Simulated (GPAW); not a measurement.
# AlIr (Pm-3m) in GPAW: notebook, part 2 of 2

GPAW 26.7.0. Earlier steps stand in the parts before.

## Step 3: Band structure, LDA, spin-orbit coupling, no magnetisation

Contents of run.py:

```python
import numpy as np
from ase.dft.bandgap import bandgap
from ase.io import read, write
from ase.units import GPa
from gpaw import GPAW, PW
from gpaw.spinorbit import soc_eigenstates

atoms = read('AlIr.xyz')

calc = GPAW(mode=PW(600),
            xc='LDA',
            kpts={'size': (9, 9, 9), 'gamma': True},
            occupations={'name': 'fermi-dirac', 'width': 0.05},
            nbands=19,
            convergence={'density': 1e-05, 'energy': 1e-05},
            maxiter=150,
            txt='gpaw.txt')
atoms.calc = calc
energy = atoms.get_potential_energy()
forces = atoms.get_forces()
stress = atoms.get_stress()
calc.write('gs.gpw')
write('result.traj', atoms)
print(f'Energy: {energy:.6f} eV')
print('Forces (eV/A):')
print(forces.round(4))
print('Stress (GPa):', (stress / GPa).round(3))
print('Fermi level:', round(calc.get_fermi_level(), 4), 'eV')
print(f'Gap: {bandgap(calc)[0]:.4f} eV, direct: {bandgap(calc, direct=True)[0]:.4f} eV')

path = atoms.cell.bandpath('GXMGRX,MR', npoints=80, eps=1e-4)
bs_calc = calc.fixed_density(kpts=path, symmetry='off', nbands=28,
                             convergence={'bands': 'CBM+6.0', 'eigenstates': 1e-6}, txt='bands.txt')
bs = bs_calc.band_structure()
bs.write('bs.json')
print(f'Gap on the path: {bandgap(bs_calc)[0]:.4f} eV')

soc = soc_eigenstates(bs_calc, theta=0, phi=0)
np.savetxt('soc_bands.dat', soc.eigenvalues(), fmt='%.4f')
mesh = soc_eigenstates('gs.gpw', theta=0, phi=0)
np.savetxt('soc_mesh.dat', mesh.eigenvalues(), fmt='%.4f')
print('Fermi level with spin-orbit coupling:', round(mesh.fermi_level, 4), 'eV')
```

Contents of AlIr.xyz:

```xyz
2
Lattice="2.9945548500 0.0000000000 0.0000000000 0.0000000000 2.9945548500 0.0000000000 0.0000000000 0.0000000000 2.9945548500" Properties=species:S:1:pos:R:3 pbc="T T T"
Ir     1.4972774250      1.4972774250      1.4972774250
Al     0.0000000000      0.0000000000      0.0000000000
```

Potentials or basis: the program's PAW data sets (release 1.2.1) made for this functional, pw.

Started as:

```
$ OMP_NUM_THREADS=1 python run.py
```

gpaw.txt:

```text
__  _  _
 | _ |_)|_||  |
 |__||  | ||/\| - 26.7.0

Input parameters:
  mode=PW(ecut=600.0),
  convergence={'density': 1e-05, 'energy': 1e-05},
  kpts=MonkhorstPack(size=(9, 9, 9), gamma=True),
  maxiter=150,
  nbands=19,
  occupations=Occupations(name='fermi-dirac', width=0.05),
  xc=XC(name='LDA')

Diagonalizing LCAO Hamiltonian
Converting LCAO to pw mode
   .------.
  /|      |
 * |      |
 | |  Ir  |
 | .------.
 |/      /
 Al-----*

Atoms  # Å, Bohr magnetons
|   | symbol |        x |        y |        z |    initial magnetic moments |
|---|--------|----------|----------|----------|-----------------------------|
| 0 |     Ir | 1.497277 | 1.497277 | 1.497277 | ( 0.0000,  0.0000,  0.0000) |
| 1 |     Al | 0.000000 | 0.000000 | 0.000000 | ( 0.0000,  0.0000,  0.0000) |

Unit cell  # Å
| periodic |        x |        y |        z |  lengths |    angles |
|----------|----------|----------|----------|----------|-----------|
|      yes | 2.994555 | 0.000000 | 0.000000 | 2.994555 | 90.000000 |
|      yes | 0.000000 | 2.994555 | 0.000000 | 2.994555 | 90.000000 |
|      yes | 0.000000 | 0.000000 | 2.994555 | 2.994555 | 90.000000 |

Number of symmetries: 48
Symmetry operations  # r_c * U_cc + t_c -> r_c
|    | kind |            matrix            |
|----|------|------------------------------|
|  0 |  E   |  1, 0, 0,  0, 1, 0,  0, 0, 1 |
|  1 |  σ   |  1, 0, 0,  0, 1, 0,  0, 0,-1 |
|  2 |  σ   |  1, 0, 0,  0, 0, 1,  0, 1, 0 |
|  3 |  C4  |  1, 0, 0,  0, 0, 1,  0,-1, 0 |
|  4 |  C4  |  1, 0, 0,  0, 0,-1,  0, 1, 0 |
|  5 |  σ   |  1, 0, 0,  0, 0,-1,  0,-1, 0 |
|  6 |  σ   |  1, 0, 0,  0,-1, 0,  0, 0, 1 |
|  7 |  C2  |  1, 0, 0,  0,-1, 0,  0, 0,-1 |
|  8 |  σ   |  0, 1, 0,  1, 0, 0,  0, 0, 1 |
|  9 |  C2  |  0, 1, 0,  1, 0, 0,  0, 0,-1 |
| 10 |  C3  |  0, 1, 0,  0, 0, 1,  1, 0, 0 |
| 11 |  S6  |  0, 1, 0,  0, 0, 1, -1, 0, 0 |
| 12 |  S6  |  0, 1, 0,  0, 0,-1,  1, 0, 0 |
| 13 |  C3  |  0, 1, 0,  0, 0,-1, -1, 0, 0 |
| 14 |  C4  |  0, 1, 0, -1, 0, 0,  0, 0, 1 |
| 15 |  S4  |  0, 1, 0, -1, 0, 0,  0, 0,-1 |
| 16 |  C3  |  0, 0, 1,  1, 0, 0,  0, 1, 0 |
| 17 |  S6  |  0, 0, 1,  1, 0, 0,  0,-1, 0 |
| 18 |  σ   |  0, 0, 1,  0, 1, 0,  1, 0, 0 |
| 19 |  C4  |  0, 0, 1,  0, 1, 0, -1, 0, 0 |
| 20 |  C2  |  0, 0, 1,  0,-1, 0,  1, 0, 0 |
| 21 |  S4  |  0, 0, 1,  0,-1, 0, -1, 0, 0 |
| 22 |  S6  |  0, 0, 1, -1, 0, 0,  0, 1, 0 |
| 23 |  C3  |  0, 0, 1, -1, 0, 0,  0,-1, 0 |
| 24 |  S6  |  0, 0,-1,  1, 0, 0,  0, 1, 0 |
| 25 |  C3  |  0, 0,-1,  1, 0, 0,  0,-1, 0 |
| 26 |  C4  |  0, 0,-1,  0, 1, 0,  1, 0, 0 |
| 27 |  σ   |  0, 0,-1,  0, 1, 0, -1, 0, 0 |
| 28 |  S4  |  0, 0,-1,  0,-1, 0,  1, 0, 0 |
| 29 |  C2  |  0, 0,-1,  0,-1, 0, -1, 0, 0 |
| 30 |  C3  |  0, 0,-1, -1, 0, 0,  0, 1, 0 |
| 31 |  S6  |  0, 0,-1, -1, 0, 0,  0,-1, 0 |
| 32 |  C4  |  0,-1, 0,  1, 0, 0,  0, 0, 1 |
| 33 |  S4  |  0,-1, 0,  1, 0, 0,  0, 0,-1 |
| 34 |  S6  |  0,-1, 0,  0, 0, 1,  1, 0, 0 |
| 35 |  C3  |  0,-1, 0,  0, 0, 1, -1, 0, 0 |
| 36 |  C3  |  0,-1, 0,  0, 0,-1,  1, 0, 0 |
| 37 |  S6  |  0,-1, 0,  0, 0,-1, -1, 0, 0 |
| 38 |  σ   |  0,-1, 0, -1, 0, 0,  0, 0, 1 |
| 39 |  C2  |  0,-1, 0, -1, 0, 0,  0, 0,-1 |
| 40 |  σ   | -1, 0, 0,  0, 1, 0,  0, 0, 1 |
| 41 |  C2  | -1, 0, 0,  0, 1, 0,  0, 0,-1 |
| 42 |  C2  | -1, 0, 0,  0, 0, 1,  0, 1, 0 |
| 43 |  S4  | -1, 0, 0,  0, 0, 1,  0,-1, 0 |
| 44 |  S4  | -1, 0, 0,  0, 0,-1,  0, 1, 0 |
| 45 |  C2  | -1, 0, 0,  0, 0,-1,  0,-1, 0 |
| 46 |  C2  | -1, 0, 0,  0,-1, 0,  0, 0, 1 |
| 47 |  i   | -1, 0, 0,  0,-1, 0,  0, 0,-1 |

BZ-sampling:
  Number of BZ points: 729
  Number of IBZ points: 35

  Monkhorst-Pack size: [9, 9, 9]
  Monkhorst-Pack shift: [0, 0, 0]

K-points  # in reciprocal-cell coordinates
|     |                                coordinates |     weight |
|-----|--------------------------------------------|------------|
|   0 | (  0.00000000,   0.00000000,   0.00000000) | 0.00137174 |
|   1 | (  0.11111111,   0.00000000,   0.00000000) | 0.00823045 |
|   2 | (  0.11111111,   0.11111111,   0.00000000) | 0.01646091 |
|   3 | (  0.11111111,   0.11111111,   0.11111111) | 0.01097394 |
|   4 | (  0.22222222,   0.00000000,   0.00000000) | 0.00823045 |
|   5 | (  0.22222222,   0.11111111,   0.00000000) | 0.03292181 |
|   6 | (  0.22222222,   0.11111111,   0.11111111) | 0.03292181 |
|   7 | (  0.22222222,   0.22222222,   0.00000000) | 0.01646091 |
|   8 | (  0.22222222,   0.22222222,   0.11111111) | 0.03292181 |
|   9 | (  0.22222222,   0.22222222,   0.22222222) | 0.01097394 |
| ... |                                            |            |
|  34 | (  0.44444444,   0.44444444,   0.44444444) | 0.01097394 |

Plane wave coefficients: 922
Cutoff: 600.0 eV

Spin-components: 1 (collinear spins)
Bands:           19
Projectors:      11
Spin-degeneracy: 2
Datatype:        complex128

Parallelization:
  kpt:    1
  domain: 1
  band:   1

Density:
  Valence electrons: 18.0
  Components: 1
  Grid points: [18 18 18]
  Charge: 0.0  # |e|

Potential:
  Grid points: [18 18 18]

species:
  Ir:
    name:    Iridium
    Z:       77.0
    valence: 15
    core:    62
    charge:  0.0  # [|e|]
    compensation charges:
      type: gauss
      rc: 0.40  # [Å]
      lmax: 2
    cutoffs:
      filter: 2.40  # [Å]
      core: 2.36  # [Å]
    projectors
    | kind |    occ | energy [eV] | rcut [Å] |
    |------|--------|-------------|----------|
    |   6s |  2.000 |      -6.559 |    1.296 |
    |   5p |  6.000 |     -54.966 |    1.328 |
    |   6p |  0.000 |      -1.355 |    1.328 |
    |   5d |  7.000 |      -7.377 |    1.286 |
    |    s |        |      20.652 |    1.296 |
    |    d |        |      19.835 |    1.286 |

    Using partial waves for Ir as LCAO basis

  Al:
    name:    Aluminium
    Z:       13.0
    valence: 3
    core:    10
    charge:  0.0  # [|e|]
    compensation charges:
      type: gauss
      rc: 0.34  # [Å]
      lmax: 2
    cutoffs:
      filter: 1.91  # [Å]
      core: 2.36  # [Å]
    projectors
    | kind |    occ | energy [eV] | rcut [Å] |
    |------|--------|-------------|----------|
    |   3s |  2.000 |      -7.830 |    1.085 |
    |   3p |  1.000 |      -2.783 |    1.085 |
    |    s |        |      19.382 |    1.085 |
    |    p |        |      24.428 |    1.085 |
    |    d |        |       0.000 |    1.085 |

    Using partial waves for Al as LCAO basis

Reference energy: -490790.659269  # eV

eigensolver:
  PPCG
  Converge bands: occupied
  niter=2

density mixing:
  MSR1-Mixer
  Pratt-step length: 0.05
  Maximum mixing coefficient: 0.75
  Old densities: 10
  SVD Regularization: 0.005
  Good broyden scale: 1.0
  Trust region scale: 1.0
  Backstep threshold: 4.0
  History deletion threshold: 6.0
  Fourier metric: weight=20.0, sigma=0.015

occupation numbers:
  Fermi-Dirac:
    width: 0.0500  # eV

poisson solver:
  ecut: 4800.0  # eV

xc functional:
  name: None

convergence criteria:
[... 6 lines left out ...]
|iter     | |      energy | eigst |  dens |
|---------|-|-------------|-------|-------|
|iter:   1| |  -16.946725 | +0.36 |       |
|iter:   2| |  -16.940487 | -2.73 | -1.33 |
|iter:   3| |  -16.902638 | -2.47 | -1.36 |
|iter:   4| |  -16.907595 | -3.24 | -1.95 |
|iter:   5| |  -16.908141 | -4.38 | -2.53 |
|iter:   6| |  -16.908143 | -6.79 | -3.93 |
|iter:   7| |  -16.908144c| -7.46c| -4.42 |
|iter:   8| |  -16.908143c| -7.47c| -4.75 |
|iter:   9| |  -16.908143c| -8.05c| -5.11c|

Converged in 9 steps
Energy contributions relative to reference atoms: (reference = -490790.659269)

Energy contributions:
  Kinetic:          11.807929
  Coulomb:          -8.376309
  Zero:             -0.235157
  External:          0.000000
  Xc:              -20.102339
  Entropy:          -0.004535
  Spinorbit:         0.000000
  ----------------------------
  Free energy:     -16.910411
  Extrapolated:    -16.908143

dipole moment: (-5.132523, -5.132523, -5.132523)  # |e|*Ang

Fermi level: 12.358
Eigenvalues  # (at kpt = [0.000, 0.000, 0.000])
| band index |      eig [eV] | occ [0-2] |
|------------|---------------|-----------|
|          0 |       -37.200 |     2.000 |
|          1 |       -37.200 |     2.000 |
|          2 |       -37.200 |     2.000 |
|          3 |         0.185 |     2.000 |
|          4 |         6.584 |     2.000 |
|          5 |         6.584 |     2.000 |
[... 9 lines left out ...]
|         15 |        30.784 |     0.000 |
|         16 |        30.784 |     0.000 |
|        ... |               |           |
|         18 |        32.799 |     0.000 |

No gap
No difference between direct/indirect transitions

Forces  # eV/Ang
|        x |        y |        z |
|----------|----------|----------|
|  0.00000 |  0.00000 |  0.00000 |  # Ir   0
| -0.00000 | -0.00000 | -0.00000 |  # Al   1

Stress tensor  # eV/Ang^3
|        x |        y |        z |
|----------|----------|----------|
| 0.036857 | 0.000000 | 0.000000 |
| 0.000000 | 0.036857 | 0.000000 |
| 0.000000 | 0.000000 | 0.036857 |

# Writing to gs.gpw (mode='')
```

Results:

| Quantity | Value |
| --- | --- |
| Free energy | -16.9104 eV |
| Pressure | -5.9 GPa |
| Band gap along the path | none (metal or under the smearing width) |

Levels at the corners of the path, in eV from the Fermi level:
```csv
point,band 14,band 15,band 16,band 17,band 18,band 19,band 20,band 21,band 22,band 23
Γ,-2.02,-2.02,-2.02,-1.23,-1.23,3.46,3.47,4.61,4.61,4.61
X,-4.01,-3.49,-3.49,-1.41,-1.41,0.26,0.26,5.92,5.92,8.55
M,-3.47,-3.10,-3.10,-2.68,-2.68,-0.31,-0.30,2.22,2.22,5.13
Γ,-2.02,-2.02,-2.02,-1.23,-1.23,3.46,3.47,4.61,4.61,4.61
R,-0.23,-0.23,-0.23,0.68,0.68,0.87,0.87,2.92,2.92,2.92
X,-4.01,-3.49,-3.49,-1.41,-1.41,0.26,0.26,5.92,5.92,8.55
M,-3.47,-3.10,-3.10,-2.68,-2.68,-0.31,-0.30,2.22,2.22,5.13
R,-0.23,-0.23,-0.23,0.68,0.68,0.87,0.87,2.92,2.92,2.92
```

Caveat: spin-orbit coupling was added after a scalar SCF, so levels and gaps hold it while energy, forces, pressure and moments don't; this program's spin-orbit splittings come out too wide for heavy elements.
